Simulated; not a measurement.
# AlAs with indium replacing Al: Gradients around a point defect

Defect: indium replacing Al, neutral cell, 54 atoms; a supercell of AlAs (zinc blende type, F-43m) built from a COD entry, with the ions relaxed around the defect (PBE).

Space group F-43m (No. 216); a = 16.9824 Å.

| site | Wyckoff | site symmetry | x | y | z |
| --- | --- | --- | --- | --- | --- |
| In | 4a | -43m | 0.0000 | 0.0000 | 0.0000 |
| Al2 | 48h | ..m | 0.1677 | 0.0002 | 0.1677 |
| Al5 | 16e | .3m | 0.3334 | 0.8334 | 0.1666 |
| Al9 | 16e | .3m | 0.6666 | 0.6666 | 0.3334 |
| Al15 | 24f | 2.mm | 0.5000 | 0.6667 | 0.5000 |
| As28 | 16e | .3m | 0.0880 | 0.9120 | 0.0880 |
| As29 | 24g | 2.mm | 0.2500 | 0.9164 | 0.2500 |
| As33 | 48h | ..m | 0.5833 | 0.7500 | 0.4167 |
| As41 | 16e | .3m | 0.4167 | 0.5833 | 0.4167 |
| As54 | 4c | -43m | 0.7500 | 0.2500 | 0.7500 |

One atom of each set is listed; the run and its k-mesh use a cell of 54 atoms with edges of 12.01, 12.01, 12.01 Å.

All values are calculated (DFT, PBE, plane waves and PAW (field gradients read without the response of the frozen cores, which leaves them typically 4 to 6 % off), scalar-relativistic, 420 eV cutoff, Γ-centred 3×3×3 k-points, Fermi–Dirac smearing 0.01 eV), not measured.

C_Q = eQV_zz/h, which is 24.18 MHz for Q = 1 b and V_zz = 10²¹ V/m²; η = (V_xx − V_yy)/V_zz.

Moments used: Q(115In) = 772.0 mb; Q(75As) = 311.0 mb; Q(27Al) = 146.6 mb.

Problem. List the sites by distance from the defect with their parameters.

Solution. The run is not spin-polarised.

```
site  atoms alike  distance (Å)  V_zz (10²¹ V/m²)     η  C_Q (MHz)
  In            1          0.00              0.00     –          0
As28            4          2.59              3.36  0.00       25.3
 Al2           12          4.03             -0.19  0.78     -0.670
As33           12          4.69            -0.055  0.44     -0.412
Al15            6          5.66            -0.004  0.08     -0.015
As29            6          6.17             -1.42  0.09      -10.7
 Al5            4          6.93            -0.016  0.00     -0.058
As41            4          7.35            -0.032  0.00     -0.240
```

The nearest sites are listed, then the nearest (where missing) and the farthest of each element: 8 of 10 sites, with |V_zz| up to 0.012 on the others.

In the pure host every site is cubic and has no gradient, so all of these come from the defect and its images; values under about 0.05 can also be noise of the relaxation.

The impurity has 4 As at 2.59 Å.

The defect repeats with the cell of 54 atoms, so it feels its images. As29, Al5 and As41 lie about as near to a second image as to the first, so V_zz and η there (zeros too) aren't those beside a lone defect. The relaxation keeps the site symmetry -43m of the start, so the impurity can't leave its site; a start off the site could end lower. Without spin–orbit coupling (the program notes it for In) the gradients can shift by some per cent, and by up to a factor of two, as the program warns.

Cost: the run behind this (54 atoms in its input) took 60 s of wall time on 4 threads of AMD EPYC 9R45 (Zen 5), with a peak memory of 5.9 GiB. Launch command: `dft run input.yaml --threads 4 --pin off --max-ram 8192MiB --backend cpu --events-out ev --progress --plain --runs-dir out`. The machine was shared with other jobs. The program was a development build.
